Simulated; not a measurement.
Clean, relaxed (001) slab of Mg (P6_3/mmc (No. 194)), 4 planes, outer planes Mg (top) and Mg (bottom):

```xyz
4
Lattice="3.1882 0.0000 0.0000 -1.5941 2.7611 0.0000 0.0000 0.0000 24.6627" Properties=species:S:1:pos:R:3 pbc="T T T"
Mg    1.5941    0.9204    8.5000
Mg    0.0000    1.8407   11.0542
Mg    1.5941    0.9204   13.5713
Mg    0.0000    1.8407   16.1680
```

These are results of DFT PBEsol, scalar-relativistic, plane waves, PAW, not measurements. Cutoff 420 eV; k points 9×9×1 on the computed 4-atom cell (Γ-centred); Gaussian smearing, width 0.10 eV; no spin polarisation. A dipole correction removes the field between periodic images along c.

Each adsorbate, one a 1×1 cell of 8.8 Å², is relaxed from two or three sites of the top face, and its lowest end is kept. E_ads counts from the clean slab and the free, spin-polarised adsorbate; heights from the highest slab atom; Δp along +c.

```
adsorbate lowest E_ads (eV) bonded neighbours height (Å)  Δp (e·Å)
       Si              -4.19                  3        2.15    -0.059
        H              -2.55                  3        0.85    +0.009
```

(1) What do you expect for Pt?

Spin–orbit coupling is left out, which can shift energies with elements as heavy as these.

Answers

(1) E_ads = -6.25 eV, 3 bonded neighbours, height 1.81 Å, Δp = -0.058 e·Å. That is the strongest of the 3.

Wall time of the runs, where recorded: PBEsol cell relaxation (2 atoms), 2.3 s on 4 threads of AMD EPYC 9R45 (Zen 5); PBEsol relaxation (10 runs, 4 to 5 atoms), 11 s to 2.7 min each on one thread (processor not recorded); PBEsol single point (3 runs), 27 s to 7.2 min each on one thread (processor not recorded). Each time covers all that its run computed. Some hosts were shared, so the times are rough. The program was a development build.
